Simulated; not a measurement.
Level of theory: DFT, PBE, PAW with the program's default frozen-core files, scalar-relativistic.

Each compound is held at the geometry listed; prototypes and MP cells needn't be known phases (conventional cell, sites, settings):

CaCu2Si2: I4/mmm, a = 4.04 Å, b = 4.04 Å, c = 10.00 Å, α = 90.00°, β = 90.00°, γ = 90.00°; Ca 2a (0.000 0.000 0.000), Si 4e (0.000 0.000 0.384), Cu 4d (0.000 0.500 0.250); COD 7222657, reported; 9×9×12 k mesh, smearing 0.05 eV, no spin
BaCu2Se2: I4/mmm, a = 4.04 Å, b = 4.04 Å, c = 13.19 Å, α = 90.00°, β = 90.00°, γ = 90.00°; Ba 2a (0.000 0.000 0.000), Cu 4d (0.000 0.500 0.250), Se 4e (0.000 0.000 0.361); COD 1521196, reported; 8×8×11 k mesh, smearing 0.05 eV, no spin
Cu2Te: Fm-3m, a = 6.17 Å, b = 6.17 Å, c = 6.17 Å, α = 90.00°, β = 90.00°, γ = 90.00°; Te 4a (0.000 0.000 0.000), Cu 8c (0.250 0.750 0.750); fluorite type, relaxed by us; 9×9×9 k mesh, smearing 0.08 eV, no spin
CuCl2: Fm-3m, a = 6.18 Å, b = 6.18 Å, c = 6.18 Å, α = 90.00°, β = 90.00°, γ = 90.00°; Cu 4a (0.000 0.000 0.000), Cl 8c (0.250 0.750 0.750); fluorite type, relaxed by us; 11×11×11 k mesh, smearing 0.03 eV, no spin
ZrCu5: F-43m, a = 6.87 Å, b = 6.87 Å, c = 6.87 Å, α = 90.00°, β = 90.00°, γ = 90.00°; Zr 4a (0.000 0.000 0.000), Cu 4c (0.250 0.250 0.250), Cu 16e (0.125 0.375 0.875); COD 1524372, reported, may be off; 7×7×7 k mesh, smearing 0.05 eV, no spin

Semilocal functionals give too small gaps and can close them; gaps under 0.4 eV may also close off the mesh.

No spin–orbit coupling, which matters for the heavy atoms here.

Problem. Order by the Bader charge on Cu, lowest value first.
A. CuCl2 (Fm-3m)
B. ZrCu5 (F-43m, site e)
C. Cu2Te (Fm-3m)
D. BaCu2Se2 (I4/mmm)
E. CaCu2Si2 (I4/mmm)

Solution. B (-0.33 e), E (-0.25 e), C (+0.21 e), D (+0.30 e), A (+0.87 e).

Run times: 5 timed runs behind this (inputs of 3 to 6 atoms) took 22 to 50 s of wall time each (median 30 s), on 1 to 2 threads of Intel Xeon Platinum 8488C (Sapphire Rapids), where recorded. Some hosts were shared with other jobs. The program was a development build.
